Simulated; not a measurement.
# Te2Ru: straining the crystal, equal strain of all cell vectors

One table from this session's results is given with a row withheld; the runs are named, their logs left out.

Program: an electronic-structure code. Level of theory: DFT LDA, scalar-relativistic, plane waves, PAW. These are calculated values, not measurements.

2 further runs of the same task are left out: 2 set aside as unsound or not needed.

## Starting point

It takes space group Pnnm (No. 58, orthorhombic). The conventional cell has a = 5.235 Å, b = 6.347 Å, c = 3.992 Å, α = 90.00°, β = 90.00°, γ = 90.00°. Te (site symmetry m) is surrounded by 3 Ru at 2.60 to 2.61 Å and 1 Te at 2.88 Å. Ru (site symmetry 2/m) has 6 Te at 2.60 to 2.61 Å in its first shell of neighbours.

Structure file:

```cif
data_structure
_symmetry_space_group_name_H-M 'Pnnm'
_symmetry_Int_Tables_number 58
_cell_length_a 5.2349
_cell_length_b 6.3471
_cell_length_c 3.9924
_cell_angle_alpha 90.000
_cell_angle_beta 90.000
_cell_angle_gamma 90.000
_cell_volume 132.65
loop_
_atom_site_label
_atom_site_type_symbol
_atom_site_symmetry_multiplicity
_atom_site_Wyckoff_symbol
_atom_site_fract_x
_atom_site_fract_y
_atom_site_fract_z
_atom_site_occupancy
Te1 Te 4 g 0.22193 0.36574 0.00000 1
Ru1 Ru 2 a 0.00000 0.00000 0.00000 1
```

It is the result of an earlier relaxation at this level (volume 22.11 Å³/atom; gap on the mesh: 0.31 eV).

The unstrained cell was computed beforehand with the same settings: E(σ→0) = -38827.5059 eV for 6 atoms, gap 0.29 eV over the zone.

The first run:

File input.yaml:

```yaml
crystal:
  lattice:
    - [5.1564058374, 0.0, 0.0]
    - [0.0, 6.251883089, 0.0]
    - [0.0, 0.0, 3.9325159581]
  atoms:
    - { symbol: Te, position: [0.2219275619, 0.365742251, 0.0] }
    - { symbol: Te, position: [0.7780724381, 0.634257749, 0.0] }
    - { symbol: Te, position: [0.7219275619, 0.134257749, 0.5] }
    - { symbol: Te, position: [0.2780724381, 0.865742251, 0.5] }
    - { symbol: Ru, position: [0.0, 0.0, 0.0] }
    - { symbol: Ru, position: [0.5, 0.5, 0.5] }
basis:
  ecutwfc: 420
kpoints:
  mp_grid: { grid: [8, 6, 10] }
hamiltonian:
  xc: lda
scf:
  occupations: { method: gaussian, width: 0.02 }
output:
  forces: true
  stress: true
  eigenvalues: true
  write_density: true
  write_potential: true
  elf: true
  volumetric_format: npy
relax:
  adjacent_minimum: "off"
  f_tol: 0.008
  max_steps: 40
```

Command:

```console
> dft run input.yaml --threads 1 --pin off --max-ram 2560MiB --backend cpu --events-out ev --progress --plain --runs-dir out
```

Steps of the session up to this table: At -1.5 %; Band edges over the zone at -1.5 %; At +1.5 %; Seeking the band edges at +1.5 %; Strain -3.0 %; Seeking the band edges at -3.0 %; Strain +3.0 %; Band edges over the zone at +3.0 %.

One table of the session follows, with a row left open; its other results are not shown here.

It belongs to the step «Energy, stress and gap against strain». Lengths are those of the vectors of the cell that was run; stresses in GPa:

```
strain (%)  ΔE (meV/atom)  a (Å)  b (Å)  c (Å)
      -3.0           81.7  5.078  6.157  3.873
      -1.5           19.2  5.156  6.252  3.933
      +0.0            0.0  5.235  6.347  3.992
      +1.5              ?      ?      ?      ?
      +3.0           64.6  5.392  6.538  4.112
```

**Question.** Estimate the row for strain (%) = +1.5.

Worked estimate for «ΔE (meV/atom)». A straight line through the neighbours (0.0, 0.0) and (3.0, 64.6) gives 0.0 + (64.6 − 0.0) × (1.5 − 0.0) / (3.0 − 0.0) = 32.3; a parabola fitted to 3 rows on both sides gives 15.1.

**Answer.** ΔE (meV/atom): 17.2; a (Å): 5.313; b (Å): 6.442; c (Å): 4.052. In «ΔE (meV/atom)» the line misses by +15.1 and the parabola by -2.1.

ΔE is over the unstrained cell. Stress in GPa, positive in compression, on the Cartesian axes of the input.

Limits of these values: Warnings in the runs' records: stress scf threshold loose.

Run times: 11 timed runs behind this (inputs of 6 atoms) took 57 s to 5.3 min of wall time each (median 3.5 min), on one thread of various Arm Neoverse processors. For example: LDA single point, 57 s; LDA relaxation (4 runs), 4.8 to 5.1 min each; LDA cell relaxation, 5.3 min. The times give a sense of scale, and aren't a controlled comparison. The hosts were shared, and the program was a development build.
